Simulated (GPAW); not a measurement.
Crystal: ScGe.

```
Ge Sc
1.0
     2.00485   -5.05084    0.00000
     2.00485    5.05084    0.00000
     0.00000    0.00000    3.77495
Ge Sc
2 2
Direct
  0.41049 0.58951 0.75000
  0.58951 0.41049 0.25000
  0.13699 0.86301 0.75000
  0.86301 0.13699 0.25000
```

The cell comes from a database or a generator and needn't be the stable form of this composition.

| Property | Result |
| --- | --- |
| Program | GPAW 26.7.0 |
| Task | relaxation of cell and atoms |
| Functional | BLYP |
| Potentials or basis | PAW data sets generated in the run's folder for this functional |
| Cutoff | 600 eV |
| Basis | pw |
| k mesh | 5 × 5 × 5 |
| Occupations | fermi-dirac, width 0.05 eV |
| Spin | no spin polarisation |

At the start: pressure 4.5 GPa; volume 19.11 Å³/atom.

**Question.** Where does the relaxation end?

**Answer.** Over 12 steps the energy falls by 17.6 meV/atom and the volume is 20.13 Å³/atom (+5.3 %); space group Cmcm (No. 63, to 0.05 Å).

The path:
```
step  energy change (eV)  largest force (eV/Å)  pressure (GPa)  volume (Å³)
   1              0.0000                0.3293            4.55        76.45
   2             -0.0149                0.2717            3.97        76.90
   3             -0.0657                0.1379            0.46        80.03
   4             -0.0671                0.1286            0.08        80.42
   5             -0.0682                0.0999           -0.19        80.71
   6             -0.0694                0.0492           -0.33        80.87
   7             -0.0699                0.0260           -0.26        80.80
   8             -0.0701                0.0365           -0.14        80.69
   9             -0.0702                0.0352           -0.03        80.59
  10             -0.0703                0.0224            0.07        80.49
  11             -0.0704                0.0102            0.09        80.48
  12             -0.0704                0.0082            0.05        80.52
```

Final structure:
```
CELL_PARAMETERS angstrom
2.02896 -5.13045 0.00000
2.02896 5.13045 0.00000
0.00000 0.00000 3.86767
ATOMIC_POSITIONS crystal
Ge 0.40646 0.59354 0.75000
Ge 0.59354 0.40646 0.25000
Sc 0.13408 0.86592 0.75000
Sc 0.86592 0.13408 0.25000
```

Caveat: the real-space grid changes only in steps as the cell moves.

Timing: the BLYP cell relaxation behind this (4 atoms in its input) took 11 min (wall time) on one thread of Arm Neoverse V2. The host was shared with other jobs.
